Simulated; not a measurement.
VClO:

```
CELL_PARAMETERS angstrom
3.30000 0.00000 0.00000
0.00000 3.78000 0.00000
0.00000 0.00000 7.91000
ATOMIC_POSITIONS crystal
V 0.50000 0.00000 0.88520
V 0.00000 0.50000 0.11480
Cl 0.00000 0.00000 0.67210
Cl 0.50000 0.50000 0.32790
O 0.00000 0.00000 0.04580
O 0.50000 0.50000 0.95420
```

Program: an electronic-structure code. Alike in all runs: task single point; level PBEsol; potentials or basis built-in PAW; cell as given; cutoff (eV) 420; smearing fermi-dirac 0.05 eV. Hardware: 2 threads of Arm Neoverse V2, with other jobs on the host.

Order these runs on this cell by their wall time, lowest first.
A. spin off; k mesh 8 × 7 × 4
B. spin non-collinear, random start; k mesh 6 × 5 × 3
C. spin collinear, ferromagnetic start; k mesh 8 × 7 × 4
D. spin collinear, random start; k mesh 8 × 7 × 4

A (4.7 s), C (16 s), D (50 s), B (120 s).

Caveats: the starting moments weren't kept (some runs).
